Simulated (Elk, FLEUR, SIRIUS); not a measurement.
# Programs and potentials compared: the bulk modulus of 8 crystals

The same calculation (PBEsol, Γ-centred k mesh with a spacing near 0.25 Å⁻¹, Fermi-Dirac smearing of 0.05 eV, no spin-orbit coupling) was run on each cell with:

- A: Elk, APW+lo, large basis, all-electron
- B: FLEUR, all-electron
- C: SIRIUS, PseudoDojo 0.4.1 PBEsol standard (scalar relativistic), cutoffs 807 to 1202 eV

Moduli come from Birch-Murnaghan fits over scaled cells with fixed shape and fractions, which off cubic symmetry can lie above the relaxed values. Among the elements in a form other than the usual one at room conditions: In, Bi, Sb, Ta. Not every cell is the stable form of its formula. Spin polarisation and spin-orbit coupling are off unless named.

```csv
crystal,A (GPa),B (GPa),C (GPa)
In (Im-3m),41.28,41.72,41.87
PbTe (Fm-3m),44.69,44.79,44.90
Bi (Im-3m),60.42,60.43,60.70
Sb (Fm-3m),63.70,63.45,63.92
TiAl (Pm-3m),118.27,118.26,118.67
PdIn (Pm-3m),138.57,138.33,138.47
"Ta (P6_3/mmc, 2 atoms)",202.29,200.96,202.53
RhAl (Pm-3m),212.21,212.22,213.11
```

Against the mean of the all-electron results, the mean absolute deviation is C 0.43 %. The largest single deviation is +0.89 %, for In in C. The figures use the values as printed. The all-electron reference has errors of its own basis, so a deviation may be partly its. Meshes of this size aren't converged for metals, which the comparison doesn't need. The functional is the same throughout, so these differences measure potentials, basis sets and numerical settings.

Wall-clock times, where recorded: PBEsol single point in Elk (8 runs), 89 s to 12 min each on 2 to 4 threads. They ran on various AMD EPYC, Arm Neoverse and Intel Xeon processors. The hosts were shared, so the times are rough.
